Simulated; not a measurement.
**TlCl: strain energy, fitted**

TlCl, Fm-3m, a = 6.529 Å. This isn't the usual stable structure of the compound. The program: PBE, PAW, 420 eV, Γ-centred 6×6×4 mesh on 4 atoms, Gaussian smearing 0.02 eV; no spin polarisation. Series: biaxial strain in the a-b plane, c and atoms relaxed; x is the strain in per cent. The axes a, b, c are those of the computed cell (4.617, 4.617, 6.529 Å), along [1 1 0], [-1 1 0], [0 0 1] of the cell named above. y is the free energy over the unstrained cell, V0 = 34.789 Å³/atom.

```tsv
x (%)	y (meV/atom)
-3.0	?
-2.0	4.08
-1.0	1.00
0.0	0.00
1.0	0.79
2.0	3.12
3.0	6.78
```

Question: Fit y = c2 x² + c3 x³ to the other rows, turn c2 into a modulus, and predict the missing energy.

Answer: Least squares on the rows shown. y = 0.9092 x² − 0.05327 x³. In eV per unit strain² c2 is 9.092; M is the biaxial modulus (E = M V0 ε²): 9.092 × 160.2 / (34.789) = 42 GPa. The unstrained cell keeps some stress along the strain, worth a slope of -0.11 meV/atom per %, which the form leaves out. At x = -3.0 the fit asked for gives 9.62 meV/atom. The run gave 9.54 meV/atom, so the fit is 0.08 meV/atom too high, within twice the rms miss on the fitted rows (0.06 meV/atom).

Spin–orbit coupling is left out, which can shift energies with elements as heavy as these.

Time and hardware: 14 of the runs behind this (inputs of 4 atoms) took 3.7 to 11 s of wall time each (median 4.8 s), on one thread (processor not recorded). For example: PBE single point, 3.7 s; PBE cell relaxation (6 runs), 3.7 to 7.2 s each. Each time covers all that its run computed. The program was a development build.
